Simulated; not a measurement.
Runs of the program on SnS2 (Berndtite-2T). The structure is trigonal, space group P-3m1 (No. 164). Conventional cell: a = 3.639 Å, b = 3.639 Å, c = 5.868 Å, α = 90.00°, β = 90.00°, γ = 120.00°. Sn (site symmetry -3m) has 6 S at 2.56 Å as nearest neighbours. S (site symmetry 3m) has 3 Sn at 2.56 Å as nearest neighbours.

```csv
task,level,cell,k mesh,smearing,points for each segment of the path,atoms under strain,gap on the mesh (eV),pressure (GPa),relaxed volume (Å³/atom),largest force (eV/Å)
relaxation of cell and atoms,RPBE+D3(BJ),relaxed,8 × 8 × 5,fermi-dirac 0.05 eV,-,-,1.25,0.0,19.21,-
band structure,PBEsol,as given,8 × 8 × 5,fermi-dirac 0.05 eV,14,-,1.37,(a),-,(b)
single point,PBE,as given,8 × 8 × 5,gaussian 0.011 eV,-,-,1.46,4.3,-,0.25
relaxation of cell and atoms,BLYP+D4,relaxed,8 × 8 × 5,fermi-dirac 0.05 eV,-,-,1.00,0.0,22.47,-
relaxation of cell and atoms,PBE+D3(BJ),relaxed,8 × 8 × 5,fermi-dirac 0.05 eV,-,-,1.32,0.0,22.57,-
relaxation of cell and atoms,revPBE,relaxed,8 × 8 × 5,fermi-dirac 0.05 eV,-,-,1.62,0.0,33.74,-
single point,PBE,as given,8 × 8 × 5,gaussian 0.013 eV,-,-,1.46,4.3,-,0.25
elastic constants,PBE,as given,6 × 6 × 4,fixed,-,relaxed,1.45,3.4,-,-
```

Alike in all rows: potentials or basis built-in PAW; no spin polarisation; cutoff (eV) 420.

**Question.** Fill in the values left out.

**Answer.** (a) 1.2; (b) 0.10.

Caveats: spin-orbit coupling is left out, which moves the levels of the heavy elements; odd divisions of the mesh miss points on the zone boundary, where band edges often lie, so the gap on the mesh can be too wide (some runs); the plane-wave basis is chosen anew once the cell has moved, so the energies of steps on either side of that aren't comparable (some runs); the PAW data sets come from PBE, with cores solved anew for the run's functional, which leaves a small shift of forces and pressure (some runs); this functional lacks dispersion, which binds the layers, so the pressure and a relaxed spacing across them are unreliable (some runs); the volume moved by -14 % from the deposited cell, more than functionals usually miss (some runs); the volume moved by over 15 % (some runs).

A k mesh can miss the band edges, and the runs leave out spin-orbit coupling on Sn.

Wall time of the runs with 3 atoms in the input: PBE single point (2 runs), 4.2 to 4.7 s each; PBEsol band structure, 7.8 s; BLYP+D4 cell relaxation, 15 s; RPBE+D3(BJ) cell relaxation, 19 s; PBE+D3(BJ) cell relaxation, 19 s; revPBE cell relaxation, 82 s; PBE elastic-constant run, 99 s. They ran on 2 threads of Intel Xeon at 2.5 GHz (Skylake/Cascade Lake). Launch command: `dft run input.yaml --threads 2 --pin off --max-ram 5632MiB --backend cpu --events-out ev --progress --plain --runs-dir out`. The times give a sense of scale, and aren't a controlled comparison. The hosts were shared, and the program was a development build.
